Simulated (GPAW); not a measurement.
TiAu:

```
Au Ti
1.0
     2.98648    0.00000    0.00000
    -1.49324    2.58636    0.00000
     0.00000    0.00000    4.55402
Au Ti
1 1
Direct
  0.33333 0.66667 0.50000
  0.00000 0.00000 0.00000
```

Measurements of this composition are mostly on another form, of space group No. 51.

| Property | Result |
| --- | --- |
| Program | GPAW 26.7.0 |
| Task | relaxation of cell and atoms |
| Functional | PBEsol |
| Dispersion | D3(BJ) |
| Potentials or basis | PAW data sets generated in the run's folder for this functional |
| Cutoff | 600 eV |
| Basis | pw |
| k mesh | 9 × 9 × 5 |
| Occupations | fermi-dirac, width 0.05 eV |
| Spin | no spin polarisation |

At the start: pressure -12.0 GPa; volume 17.59 Å³/atom.

**Question.** How do energy, volume and symmetry change on relaxing?

**Answer.** Over 9 steps the energy falls by 65.0 meV/atom and the volume is 15.92 Å³/atom (-9.5 %); space group P-6m2 (No. 187, to 0.05 Å).

Step by step:
| step | energy change (eV) | largest force (eV/Å) | pressure (GPa) | volume (Å³) |
| --- | --- | --- | --- | --- |
| 1 | 0.0000 | 0.0000 | -11.96 | 35.18 |
| 2 | -0.0603 | 0.0000 | -8.67 | 34.20 |
| 3 | -0.1099 | 0.0000 | 1.31 | 31.97 |
| 4 | -0.1130 | 0.0000 | -0.02 | 32.20 |
| 5 | -0.1160 | 0.0000 | -0.75 | 32.29 |
| 6 | -0.1247 | 0.0000 | -2.01 | 32.35 |
| 7 | -0.1293 | 0.0000 | -1.53 | 32.14 |
| 8 | -0.1303 | 0.0000 | -0.47 | 31.92 |
| 9 | -0.1301 | 0.0000 | 0.02 | 31.84 |

Final structure:
```
Au Ti
1.0
     2.83495    0.00000    0.00000
    -1.41748    2.45514    0.00000
     0.00000    0.00000    4.57490
Au Ti
1 1
Direct
  0.33333 0.66667 0.50000
  0.00000 0.00000 0.00000
```

Caveat: with these Cu and Au data sets, volumes or pressures lay over 1.5 % or 2 GPa off other programs in two to four cells of ten; the real-space grid changes only in steps as the cell moves; pairwise dispersion overbinds metals, which lowers pressure and volume.

Timing: the PBEsol+D3(BJ) cell relaxation behind this (2 atoms in its input) took 2.4 min of wall time on one thread of Arm Neoverse V2. The host was shared with other jobs, which can slow a run.
